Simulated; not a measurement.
**Varying the input for Hf$_{2}$H$_{2}$Pd**

All trials start from this input:

```yaml
crystal:
  lattice:
    - [-1.620448, 1.620448, 6.030915]
    - [1.620448, -1.620448, 6.030915]
    - [1.620448, 1.620448, -6.030915]
  atoms:
    - { symbol: Hf, position: [0.641365, 0.641365, 0.0] }
    - { symbol: Hf, position: [0.358635, 0.358635, 0.0] }
    - { symbol: H, position: [0.75, 0.25, 0.5] }
    - { symbol: H, position: [0.25, 0.75, 0.5] }
    - { symbol: Pd, position: [0.0, 0.0, 0.0] }
basis:
  ecutwfc: 420
kpoints:
  mp_grid: { grid: [6, 6, 6] }
hamiltonian:
  xc: pbe
scf:
  occupations: { method: gaussian, width: 0.1 }
output:
  forces: true
  stress: true
  eigenvalues: true
```

Command:

```bash
dft run input.yaml --threads 1 --pin off --max-ram 1331MiB --backend cpu --events-out ev --progress --plain --runs-dir out
```

The run converges in 8 SCF iterations on 30 irreducible k-points: pressure 0.41 GPa, largest force 0.326 eV/Å, no gap.

These settings were drawn at random to show what each does; none of the numbers is a converged property of the crystal. Each trial's input is given as a difference from the reference's; energies are extrapolated to zero smearing where there is one, and pressure is positive in compression.

Question: Trial 1:

```diff
 kpoints:
-  mp_grid: { grid: [6, 6, 6] }
+  mp_grid: { kspacing: 0.93 }
+  band_path: { path: [VBM, CBM], npoints: 5 }
```

How does this run end?

Answer: The run converges in 8 SCF iterations on 6 irreducible k-points: energy 3.77 meV per atom below the reference, pressure -0.79 GPa, largest force 0.786 eV/Å, no gap.

Question: Trial 2:

```diff
 scf:
-  occupations: { method: gaussian, width: 0.1 }
+  occupations: { method: explicit }
+  convergence: { dr2_threshold: tight }
+  max_iter: 64
```

How does this run end?

Answer: The program refuses the input:

```text
Error: YAML parse error: error: line 20 column 33: expected `<number> [<unit>]`, got `tight`
```

Next try, with these keys changed back:

```diff
 scf:
-  convergence: { dr2_threshold: tight }
```

The program refuses the input:

```text
Error: invalid value for `scf.occupations.values`: required for method: explicit
```

Question: Trial 3:

```diff
 basis:
-  ecutwfc: 420
+  ecutwfc: 200
 scf:
+  n_extra_bands: 2
+  mixing: { beta: 0.2 }
+  initial_density: { chi_scale: 0, normalization: atom }
+  max_iter: 92
```

How does this run end?

Answer: The run converges in 12 SCF iterations on 30 irreducible k-points: energy 4.70 eV per atom above the reference, pressure 2.16 GPa (unreliable at so low a cutoff), largest force 0.939 eV/Å (unreliable too), no gap. It warns that the cutoff lies under the recommended one, 420 eV for these potentials.

Question: Trial 4:

```diff
 basis:
-  ecutwfc: 420
+  ecutwfc: 210
+  precision: f64
 scf:
-  occupations: { method: gaussian, width: 0.1 }
+  occupations: { method: methfessel_paxton, width: 0.017 }
+  algorithm: direct_min
+  max_iter: 61
```

What does the program give?

Answer: The run converges in 11 SCF iterations on 30 irreducible k-points: energy 3.33 eV per atom above the reference, pressure 1.82 GPa (unreliable at so low a cutoff), largest force 0.915 eV/Å (unreliable too), no gap. It warns that the cutoff lies under the recommended one, 420 eV for these potentials.

Question: Trial 5:

```diff
 basis:
-  ecutwfc: 420
+  ecutwfc: -300
 scf:
+  max_iter: 55
```

What happens?

Answer: The program refuses the input:

```text
Error: invalid value for `basis.ecutwfc`: must be finite and > 0; got -300 eV
```

Question: Trial 6:

```diff
 basis:
-  ecutwfc: 420
+  ecutwfc: 470
 kpoints:
-  mp_grid: { grid: [6, 6, 6] }
+  mp_grid: { kspacing: 0.76 }
```

What does the program give?

Answer: The run converges in 8 SCF iterations on 13 irreducible k-points: energy 28.0 meV per atom below the reference, pressure 0.25 GPa, largest force 0.023 eV/Å, no gap.

Question: Trial 7:

```diff
 scf:
-  occupations: { method: gaussian, width: 0.1 }
+  occupations: { method: gaussian, width: 0.14 }
+  n_extra_bands: 1
```

What does the program give?

Answer: The run converges in 8 SCF iterations on 30 irreducible k-points: energy 0.35 meV per atom below the reference, pressure 0.43 GPa, largest force 0.328 eV/Å, no gap.

Question: Trial 8 (volume scaled):

```diff
 crystal:
   lattice:
-    - [-1.620448, 1.620448, 6.030915]
-    - [1.620448, -1.620448, 6.030915]
-    - [1.620448, 1.620448, -6.030915]
+    - [-1.6057307067, 1.6057307067, 5.9761407988]
+    - [1.6057307067, -1.6057307067, 5.9761407988]
+    - [1.6057307067, 1.6057307067, -5.9761407988]
```

What does the program give?

Answer: The run converges in 8 SCF iterations on 30 irreducible k-points: energy 5.38 meV per atom above the reference, pressure 4.74 GPa, largest force 0.401 eV/Å, no gap.

Question: Trial 9:

```diff
 kpoints:
-  mp_grid: { grid: [6, 6, 6] }
+  mp_grid: { kspacing: 0.69 }
 scf:
+  n_extra_bands: 2
```

How does this run end?

Answer: The run converges in 8 SCF iterations on 13 irreducible k-points: energy 26.8 meV per atom below the reference, pressure 0.27 GPa, largest force 0.026 eV/Å, no gap.

Question: Trial 10:

```diff
 hamiltonian:
-  xc: pbe
+  xc: pw92
 scf:
-  occupations: { method: gaussian, width: 0.1 }
+  occupations: { method: tetrahedron_uncorrected }
```

How does this run end?

Answer: The run converges in 9 SCF iterations on 30 irreducible k-points: pressure -8.88 GPa, largest force 0.029 eV/Å, no gap. It warns that the printed bands weren't solved further after the SCF.